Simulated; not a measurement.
**LiSbWO₆: ¹⁷O NMR of the central transition**

Cell: a Materials Project structure (computed, not necessarily an observed phase), atoms as given.

Space group Imma (No. 74); a = 7.2087, b = 7.4259, c = 10.3456 Å.

| site | Wyckoff | site symmetry | x | y | z |
| --- | --- | --- | --- | --- | --- |
| Li | 4b | 2/m.. | 0.0000 | 0.0000 | 0.5000 |
| Sb | 4d | .2/m. | 0.2500 | 0.2500 | 0.7500 |
| W | 4a | 2/m.. | 0.0000 | 0.5000 | 0.0000 |
| O7 | 16j | 1 | 0.1941 | 0.4437 | 0.8777 |
| O8 | 4e | mm2 | 0.0000 | 0.2500 | 0.6656 |
| O15 | 4e | mm2 | 0.5000 | 0.2500 | 0.4451 |

One atom of each set is listed; the run and its k-mesh use a cell of 18 atoms with edges of 7.32, 7.32, 7.32 Å.

Computed with an electronic-structure code: DFT, r2SCAN, plane waves and PAW, scalar-relativistic, 500 eV cutoff, Γ-centred 5×5×5 k-points, Fermi–Dirac smearing 0.02 eV.

¹⁷O has I = 5/2 and Q = -25.58 mb (Pyykkö 2018); at 23.5 T its Larmor frequency is ν₀ = 135.7 MHz. Only the quadrupole interaction is simulated: positions count from each site's isotropic chemical shift, and J coupling is left out, as are shift anisotropy and dipolar coupling, which fast spinning averages.

Simulated pattern of one O site (fast magic-angle spinning, Gaussian broadening 0.1 kHz):

```tsv
offset (kHz)	height
-5.115	0
-4.941	0
-4.767	7
-4.593	8
-4.419	15
-4.246	19
-4.072	20
-3.898	21
-3.724	22
-3.550	23
-3.376	25
-3.203	26
-3.029	29
-2.855	32
-2.681	60
-2.507	100
-2.334	82
-2.160	83
-1.986	84
-1.812	62
-1.638	52
-1.465	46
-1.291	42
-1.117	39
-0.943	36
-0.769	34
-0.596	32
-0.422	30
-0.248	29
-0.074	21
0.100	1
0.273	0
```

**Question.** Which |C_Q| and η does the pattern imply?

**Answer.** The pattern spans 4.83 kHz before broadening and its centre of gravity is at -2.13 kHz, which fixes P_Q; the places of the horns and steps fix η. That gives P_Q = 6.94 MHz, |C_Q| = 6.29 MHz and η = 0.81, the values that the calculation gives site O8 (2 Sb at 2.00 Å, angle 128°; also 2 Li at 2.53 Å). The other sites have |C_Q| = 5.00, 2.23 MHz. The sign of C_Q can't be read from the pattern.

At this cell the r2SCAN pressure is -7 GPa, so with r2SCAN the cell would shrink if it were relaxed. The entry's cell may itself be off. The largest force is 0.8 eV/Å, so the atoms aren't at the calculated equilibrium and relaxing them would move these values. Without spin–orbit coupling the gradients at and beside W can be off by some per cent, at some sites by more.

The run behind this (18 atoms in its input) took 1.9 min on one thread of Arm Neoverse V2. Launch command: `dft run input.yaml --threads 1 --pin off --max-ram 2560MiB --backend cpu --events-out ev --progress --plain --runs-dir out`. The host was shared with other jobs. The program was a development build.
